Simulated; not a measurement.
## LuAsO4: Field gradients at the nuclei

The cell is an entry of the Crystallography Open Database (COD).

Space group I4_1/amd:1 (No. 141); a = 6.9490, c = 6.2270 Å.

```
site  Wyckoff  site symmetry       x       y       z
  Lu       4a           -4m2  0.0000  0.5000  0.2500
  As       4b           -4m2  0.0000  0.0000  0.5000
   O      16h            .m.  0.0000  0.1833  0.3239
```

One atom of each set is listed; the run and its k-mesh use a cell of 12 atoms with edges of 5.82, 5.82, 5.82 Å.

All values are calculated (DFT, PBE, plane waves and PAW, scalar-relativistic, 420 eV cutoff, Γ-centred 5×5×5 k-points, Fermi–Dirac smearing 0.02 eV), not measured.

Conventions: |V_zz| ≥ |V_yy| ≥ |V_xx|, η = (V_xx − V_yy)/V_zz, C_Q = eQV_zz/h.

Lu-176: I = 7, Q = 4970 mb; ⁷⁵As: I = 3/2, Q = 311.0 mb; O-17: I = 5/2, Q = -25.58 mb. Q values from Pyykkö, Mol. Phys. 116, 1328 (2018).

Question: What field gradients does the calculation give at each kind of site?

Answer: 

```
site  atoms                          first shell  V_xx, V_yy, V_zz (10²¹ V/m²)     η  C_Q (MHz)
  Lu      2                   8 O at 2.25–2.39 Å            -1.25, -1.25, 2.50  0.00        300
  As      2                        4 O at 1.68 Å             1.54, 1.54, -3.08  0.00      -23.2
   O      8  1 As at 1.68 Å, 2 Lu at 2.25–2.39 Å           -5.13, -7.30, 12.43  0.18      -7.69
```

An axis of threefold or higher order runs through Lu and As, so V_zz lies along it and η is zero. At O V_zz points along its shortest bond, to As (within 5°).

At this cell the PBE pressure is 7 GPa, so with PBE the cell would grow if it were relaxed. The largest force is 0.8 eV/Å, so the atoms aren't at the calculated equilibrium and relaxing them would move these values. Without spin–orbit coupling the gradients at and beside Lu can be off by some per cent, at some sites by more.

The run behind this (12 atoms in its input) took 41 s on one thread of Intel Xeon at 2.5 GHz (Skylake/Cascade Lake), with a peak memory of 0.63 GiB. The command was `dft run input.yaml --threads 1 --pin off --max-ram 3072MiB --backend cpu --events-out ev --progress --plain --runs-dir out`. The host was shared, so the time is rough. The program was a development build.
